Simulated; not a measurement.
The system is CSO.

```xyz
3
Lattice="3.2940 1.9018 2.0235 -3.2940 1.9018 2.0235 0.0000 -3.8036 2.0235" Properties=species:S:1:pos:R:3 pbc="T T T"
S     0.0000    0.0000    3.2842
O     0.0000    0.0000    6.0189
C     0.0000    0.0000    4.8425
```

The cell comes from a database or a generator and needn't be the stable form of this composition.

Base run:

```yaml
Program: an electronic-structure code
Functional: PBEsol
Potentials_or_basis: all-electron LAPW, non-relativistic
Cutoff: 788 eV
Density_cutoff: 3150 eV
Basis_error_allowed: 0.002 eV/atom
k_mesh: 7 × 7 × 7
Occupations: fermi-dirac, width 0.05 eV
Spin: no spin polarisation
```

Its results: band gap on the k mesh 4.91 eV, indirect (least direct gap 5.04 eV); pressure -0.7 GPa; largest force 0.985 eV/Å.

The run is repeated on the same cell with these changes: functional from PBEsol to LDA; potentials or basis from all-electron LAPW, non-relativistic to all-electron LAPW, scalar-relativistic. What comes out?

Band gap on the k mesh 4.78 eV, indirect (least direct gap 4.92 eV); pressure -2.3 GPa; largest force 1.360 eV/Å.

Caveats: forces of over 1 eV/Å show positions far from the minimum, so gaps and moduli don't describe the material at rest (some runs).

A k mesh can miss the band edges.

Not every run made on this cell is shown here.

Wall-clock times with 3 atoms in the input: LDA band structure, 77 s on 2 threads of Intel Xeon Platinum 8375C (Ice Lake); PBEsol band structure, 3.4 min on 2 threads of Intel Xeon at 2.5 GHz (Skylake/Cascade Lake). Each time covers all that its run computed. The hosts were shared with other jobs. The program was a development build.
